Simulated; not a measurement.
The system is SiC (Moissanite 3C).

```
CELL_PARAMETERS angstrom
0.00000 2.17900 2.17900
2.17900 0.00000 2.17900
2.17900 2.17900 0.00000
ATOMIC_POSITIONS crystal
Si 0.00000 0.00000 0.00000
C 0.75000 0.75000 0.75000
```

- Program: an electronic-structure code
- Task: relaxation of cell and atoms
- Functional: BLYP
- Potentials or basis: all-electron LAPW, scalar-relativistic
- Basis error allowed: 0.001 eV/atom
- k mesh: 10 × 10 × 10
- Occupations: fermi-dirac, width 0.05 eV
- Spin: no spin polarisation

At the start: volume 10.35 Å³/atom.

Question: How do energy, volume and symmetry change on relaxing?

Answer: Over 5 steps the energy falls by 9.3 meV/atom and the volume is 10.74 Å³/atom (+3.8 %); space group F-43m (No. 216, to 0.05 Å).

The path:
```csv
step,energy change (eV),largest force (eV/Å),volume (Å³)
1,0.0000,0.0000,20.69
2,-0.0142,0.0000,21.08
3,-0.0187,0.0000,21.45
4,-0.0187,0.0000,21.47
5,-0.0187,0.0000,21.47
```

Final structure:
```
Si C
1.0
     0.00000    2.20611    2.20611
     2.20611    0.00000    2.20611
     2.20611    2.20611    0.00000
Si C
1 1
Direct
  0.00000 0.00000 0.00000
  0.75000 0.75000 0.75000
```

Cost: the BLYP cell relaxation behind this (2 atoms in its input) took 31 s (wall time) on one thread of Intel Xeon at 2.5 GHz (Skylake/Cascade Lake), with a peak memory of 0.28 GiB. The host was shared, so the time is rough. The program was a development build.
